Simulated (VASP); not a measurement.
The system is YIr2.

```
Ir Y
1.0
     0.00000    3.76200    3.76200
     3.76200    0.00000    3.76200
     3.76200    3.76200    0.00000
Ir Y
4 2
Direct
  0.12500 0.62500 0.12500
  0.12500 0.12500 0.62500
  0.62500 0.12500 0.12500
  0.12500 0.12500 0.12500
  0.75000 0.75000 0.75000
  0.50000 0.50000 0.50000
```

* Program: VASP 6.6.1
* Task: single point
* Functional: PBE
* Potentials or basis: VASP PAW PBE potentials, release 64 (Ir, Y_sv)
* Cutoff: 520 eV
* k mesh: 6 × 6 × 6
* Occupations: fermi-dirac, width 0.05 eV
* Spin: no spin polarisation

On this cell: pressure 4.7 GPa; largest force zero by symmetry; band gap on the k mesh none (metal or under the smearing width).

The same run follows on a disturbed copy (atoms moved at random, drawn with an rms of 0.05 Å):

```
CELL_PARAMETERS angstrom
0.00000 3.76200 3.76200
3.76200 0.00000 3.76200
3.76200 3.76200 0.00000
ATOMIC_POSITIONS crystal
Ir 0.12221 0.62625 0.12670
Ir 0.12337 0.13596 0.62527
Ir 0.62164 0.12022 0.13548
Ir 0.12378 0.12985 0.13320
Y 0.75827 0.73945 0.74253
Y 0.49882 0.50760 0.49269
```

Question: What does the disturbed cell give?

Answer: The energy (extrapolated to zero smearing) moves by +10.5 meV/atom; pressure 5.1 GPa; largest force 0.716 eV/Å; band gap on the k mesh none (metal or under the smearing width).

Forces in eV/Å, atoms in the order of the input:
```
Ir   0.040 -0.285  0.472
Ir   0.230  0.486 -0.472
Ir  -0.285 -0.013  0.360
Ir  -0.552 -0.389 -0.219
Y    0.653 -0.075  0.098
Y   -0.087  0.277 -0.239
```

Stress tensor (GPa, compression positive):
```
 5.20  0.20 -0.08
 0.20  5.07  0.35
-0.08  0.35  5.04
```

Of two timed runs behind this (PBE single point; inputs of 6 atoms), the shorter took 2.6 min of wall time and the longer 16 min, on one MPI rank of Intel Xeon Platinum 8375C (Ice Lake). Launch command: `mpirun -np 1 vasp_std > vasp.out`. The hosts were shared with other jobs, which can slow a run.
